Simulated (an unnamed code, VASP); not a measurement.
## Ti2O: VASP beside the unnamed code

```xyz
3
Lattice="2.9786 0.0000 0.0000 -1.4893 2.5796 0.0000 0.0000 0.0000 4.8058" Properties=species:S:1:pos:R:3 pbc="T T T"
Ti    0.0000    1.7197    3.5264
Ti    1.4893    0.8599    1.2794
O     0.0000    0.0000    0.0000
```

Alike in both runs: functional PBE; k mesh 18 × 18 × 10; occupations gaussian, width 0.1 eV; no spin polarisation.

The unnamed code relaxed the structure, and its values are those at the end. VASP's run is a single point on that final structure, the one shown.

|  | VASP | unnamed code |
| --- | --- | --- |
| version | VASP 6.6.1 | unnamed code |
| potentials or method | VASP PAW PBE potentials, release 64 (Ti_sv, O) | scalar-relativistic, plane waves, PAW |
| plane-wave cutoff (eV) | 520 | 420 |
| valence electrons in the cell | 30 | 30 |

The unnamed code gave:

| Property | Result |
| --- | --- |
| gap on the k mesh at the Fermi level (eV) | none |
| pressure (GPa) | 0.0 |
| rms of the force components (eV/Å) | 0.000 |

Problem. Which values does VASP return?

Solution. gap on the k mesh at the Fermi level (eV): none; pressure (GPa): 0.3; rms of the force components (eV/Å): 0.019.

A gap of «none» marks a metal or a gap that the smearing closes. The unnamed code warned: «structure_snapped_to_symmetry».

Caveats: semilocal functionals often make such compounds metallic where correlation or magnetic order opens a gap, which also shifts bond lengths.

How long it took:

|  | VASP | unnamed code |
| --- | --- | --- |
| wall time | not given | 83 s |
| run on | 1 core | 1 thread |
| processor | Intel Xeon Platinum 8375C (Ice Lake) | AMD EPYC 7R43 (Zen 3) |
| launch command | `mpirun -np 1 vasp_std > vasp.out` | `dft run input.yaml --threads 1 --pin off --max-ram 2048MiB --backend cpu --events-out ev --progress --plain --runs-dir out` |

Each time is that of a single run on a host shared with other jobs, which can slow it. The unnamed code's time covers its whole relaxation, of 8 steps. The unnamed code was a development build. These times show the scale of the cost.
